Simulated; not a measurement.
A plane-wave DFT run (scalar-relativistic PAW potentials unless the input names others): input and command.

```yaml
crystal:
  lattice:
    - [3.5768243322, 0.0, 0.0]
    - [0.0, 3.5768243322, 0.0]
    - [0.2341203279, 0.0, 5.2026739537]
  atoms:
    - { symbol: Hf, position: [0.5169431069, 0.5, 0.5008101583] }
    - { symbol: Hf, position: [-0.0169431069, 0.0, -0.0008101583] }
    - { symbol: O, position: [0.0011702416, 0.5, 0.6958029629] }
    - { symbol: O, position: [0.4988297584, 0.0, 0.8041970371] }
    - { symbol: O, position: [0.5024170493, 0.0, 0.3056995109] }
    - { symbol: O, position: [-0.0024170493, 0.5, 0.1943004891] }
basis:
  ecutwfc: 500
kpoints:
  mp_grid: { grid: [6, 6, 6] }
hamiltonian:
  xc: r2scan
scf:
  occupations: { method: fermi_dirac, width: 0.3 }
  n_extra_bands: 0
  max_iter: 80
output:
  forces: true
  eigenvalues: true
  stress: true
```

```bash
dft run input.yaml --threads 1 --pin off --max-ram 2560MiB --backend cpu --events-out ev --progress --plain --runs-dir out
```

Problem. What is wrong with this input?

Solution. The program refuses it, because of too few bands (scf.n_extra_bands: not typed → 0). Also changed, but not at fault: scf.occupations: {"method": "gaussian", "width": 0.02} → {"method": "fermi_dirac", "width": 0.3}. With the sound run's settings it is accepted.

Abridged log:
```
Error: inconsistent input (scf.n_extra_bands, scf.occupations.method): n_bands = 38 leaves no empty band above the 38 bands per channel that the deck's 76 electrons occupy, and the occupations search for the Fermi level (a smearing at a finite width, or tetrahedra): a level found among occupied bands alone can fill a metal as an insulator; raise scf.n_extra_bands until at least 39 bands are solved (omitted, it auto-derives to 49) (see scf.n_extra_bands in the input reference)
```